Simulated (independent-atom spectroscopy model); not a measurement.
**Electron backscattering and penetration of Y₂Pd₂Pb**

Material: Y₂Pd₂Pb, density 9.043 g/cm³ (from a cell in the Crystallography Open Database). Monte Carlo simulation with 6000 electron tracks, free-atom Dirac elastic cross sections and the Joy-Luo stopping power; no straggling, secondaries or channelling.

Input settings:

```yaml
task: "sem"
elements: ["Y", "Pd", "Pb"]
counts: [2, 2, 1]
density: 9.043   # g/cm^3
beam_energy: [5, 7, 10]   # keV
tilt: 70   # deg
```

Beam tilt 70° from the normal.

```
beam (keV)  backscatter coefficient  mean exit energy / beam energy  depth holding 99 % of tracks (nm)  median deposition depth (nm)  radius holding 90 % of exits (nm)
         5                     0.63                            0.81                                110                            25                                 64
         7                     0.64                            0.82                                180                            42                                110
        10                     0.64                            0.83                                310                            77                                170
```

Run: 0.56 s of CPU time on 1 thread of Intel(R) Xeon(R) Processor @ 2.60GHz (shared host), peak memory 0.87 GiB.
